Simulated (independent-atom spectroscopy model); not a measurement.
Peak areas are calculated for a homogeneous solid (computed cross sections, dipole angular factors, TPP-2M paths, tabulated binding energies of the elements, no chemical shifts). The TPP-2M gap parameter is set to 0, which shortens the paths if the solid is an insulator. At this photon energy non-dipole terms are ignored and TPP-2M is extrapolated. Listed are full shells bound by more than 14 eV, with kinetic energy above 150 eV and area above 1 % of the strongest (a doublet is listed only if both partners pass the cuts on binding and kinetic energy, and then whole if its stronger partner passes 1 %); Auger lines and the 2s levels of N, O and F are left out, and shallow levels are bands in real solids. Conditions: photon energy 5414.7 eV, 90° between source and analyser; density 6.166 g/cm³.

Problem. Which composition gives this spectrum?

| binding energy (eV) | relative intensity |
| --- | --- |
| 37.2 | 8.2 |
| 66.3 | 15.2 |
| 401.6 | 9.0 |
| 512.1 | 41.4 |
| 519.8 | 21.9 |
| 626.7 | 100.0 |

In this model the signal per atom, relative to the largest, is 1.00 for the peak at 626.7, 0.180 for the peak at 401.6.

A. VN₂
B. V₂N
C. V₂N₃
D. V₈N

Solution. B. Assignments: 37.2 V 3p, 66.3 V 3s, 401.6 N 1s, 512.1 V 2p3/2, 519.8 V 2p1/2, 626.7 V 2s. Intensity over signal per atom gives V 100.0/1.00 ≈ 100, N 9.0/0.180 ≈ 50, in the ratio 2 : 1.
